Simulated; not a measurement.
# Density of states of ZrCu5

```xyz
6
Lattice="0.0000 3.4350 3.4350 3.4350 0.0000 3.4350 3.4350 3.4350 0.0000" Properties=species:S:1:pos:R:3 pbc="T T T"
Zr    0.0000    0.0000    0.0000
Cu    5.1525    5.1525    5.1525
Cu    4.2938    2.5762    4.2938
Cu    4.2938    4.2938    2.5762
Cu    2.5762    2.5762    2.5762
Cu    2.5762    4.2938    4.2938
```

The cell is COD entry 1524372, as deposited and not checked against the literature; nothing was relaxed. Its inner coordinates are ideal values, not refined ones.

Spin polarisation is left out, and whether a magnetic state lies lower isn't shown here.

These are results of DFT, PBE, all-electron LAPW, scalar-relativistic, not measurements.

Settings: a Γ-centred 7×7×7 k mesh, Fermi–Dirac smearing of 0.08 eV, basis error target 0.5 meV/atom, no spin polarisation.

States per eV and cell, averaged over 0.6 eV, from -8.8 to 6.6 eV, with energies (bin centres) from the Fermi level; empty bins are left out. The partial columns, the largest 3 alone, are projections on Löwdin-orthogonalised atomic shells (those that the program's projection atoms carry: the occupied ones and, for some elements, an empty d or f shell; other empty shells have no column), summed over atoms of an element. Weights on diffuse s and p shells depend on that basis and aren't pure angular character.

| E (eV) | total | Cu 3d | Zr 4d | Cu 4s |
| --- | --- | --- | --- | --- |
| -8.6 | 0.18 | 0.00 | 0.00 | 0.14 |
| -8.0 | 0.47 | 0.02 | 0.00 | 0.35 |
| -7.4 | 0.75 | 0.05 | 0.02 | 0.57 |
| -6.8 | 1.24 | 0.14 | 0.05 | 0.92 |
| -6.2 | 0.72 | 0.11 | 0.06 | 0.49 |
| -5.6 | 2.43 | 0.73 | 0.30 | 1.22 |
| -5.0 | 4.47 | 2.86 | 0.49 | 0.98 |
| -4.4 | 9.62 | 8.12 | 0.48 | 0.60 |
| -3.8 | 18.68 | 17.47 | 0.54 | 0.44 |
| -3.2 | 16.48 | 14.98 | 0.61 | 0.53 |
| -2.6 | 23.18 | 22.29 | 0.44 | 0.30 |
| -2.0 | 12.72 | 11.34 | 0.57 | 0.64 |
| -1.4 | 2.04 | 1.18 | 0.35 | 0.34 |
| -0.8 | 3.00 | 1.04 | 0.93 | 0.42 |
| -0.2 | 3.18 | 0.76 | 0.96 | 0.58 |
| 0.4 | 1.37 | 0.25 | 0.70 | 0.13 |
| 1.0 | 4.33 | 0.67 | 2.79 | 0.25 |
| 1.6 | 3.82 | 0.42 | 2.54 | 0.30 |
| 2.2 | 3.65 | 0.29 | 1.64 | 0.65 |
| 2.8 | 2.68 | 0.16 | 0.92 | 0.51 |
| 3.4 | 1.63 | 0.08 | 0.42 | 0.30 |
| 4.0 | 0.20 | 0.01 | 0.01 | 0.11 |
| 4.6 | 0.63 | 0.02 | 0.10 | 0.41 |
| 5.2 | 1.51 | 0.03 | 0.32 | 0.59 |
| 5.8 | 1.19 | 0.02 | 0.17 | 0.38 |
| 6.4 | 3.01 | 0.04 | 0.35 | 0.97 |

(1) Which of the resolved shells contributes most within 0.3 eV of the Fermi level?

(2) Where is the centre of the filled Cu 3d states between -14 eV and the top of the filled states?

Results:

(1) Zr 4d, with 32 % of all states there; Cu 3d follows with 21 %.

(2) -3.15 eV from the Fermi level.

The run behind this (6 atoms in its input) took 3 min on 2 threads of Arm Neoverse V1, with a peak memory of 0.73 GiB. The command was `dft run input.yaml --threads 2 --pin off --max-ram 6144MiB --backend cpu --events-out ev --progress --plain --runs-dir out`. The host was shared, so the time is rough. The program was a development build.
